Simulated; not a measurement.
**LuP: levels along high-symmetry lines**

```
CELL_PARAMETERS angstrom
0.00000 2.76186 2.76186
2.76186 0.00000 2.76186
2.76186 2.76186 0.00000
ATOMIC_POSITIONS crystal
Lu 0.00000 0.00000 0.00000
P 0.50000 0.50000 0.50000
```

Atoms are numbered in the order listed.

The cell is the one relaxed in the Materials Project (mp-10192), not relaxed further here; entries there can be hypothetical.

Spin–orbit coupling is left out, though it moves levels of the heavy atoms by tenths of an eV or more.

Theory: DFT, LDA, all-electron LAPW, scalar-relativistic.

Sampling and basis: a Γ-centred 11×11×11 k mesh, Fermi–Dirac smearing of 0.03 eV, basis error target 0.5 meV/atom, no spin polarisation.

Points in fractions of the reciprocal vectors of this cell: Γ (0, 0, 0), X (0.5, 0, 0.5), U (0.625, 0.25, 0.625), K (0.375, 0.375, 0.75), L (0.5, 0.5, 0.5), W (0.5, 0.25, 0.75). The path joins them by straight lines in the order Γ–X–U–K–Γ–L–W–X; legs that retrace an earlier one aren't tabulated. Energies are in eV from the Fermi level.

Q: List the levels at Γ between -14 and 2 eV.

A: -11.10, -4.66 (×3), -4.61, -4.55 (×3), 0.56 (×3), 1.46 (×3).

Q: List the levels at W between -14 and 2 eV.

A: -9.29, -4.64, -4.60 (×2), -4.58 (×2), -4.57, -4.56, -2.70 (×2), -2.69.

Q: List the levels at K between -14 and 2 eV.

A: -9.33, -4.64, -4.61, -4.59, -4.58, -4.57 (×2), -4.56, -3.16, -2.96, -1.55, 1.27.

Q: What is the band gap?

A: none: bands cross the Fermi level, a metal.

Cost: the run behind this (2 atoms in its input) took 19 s of wall time on one thread of Arm Neoverse V2. The command was `dft run input.yaml --threads 1 --pin off --max-ram 2048MiB --backend cpu --events-out ev --progress --plain --runs-dir out`. The host was shared, so the time is rough. The program was a development build.
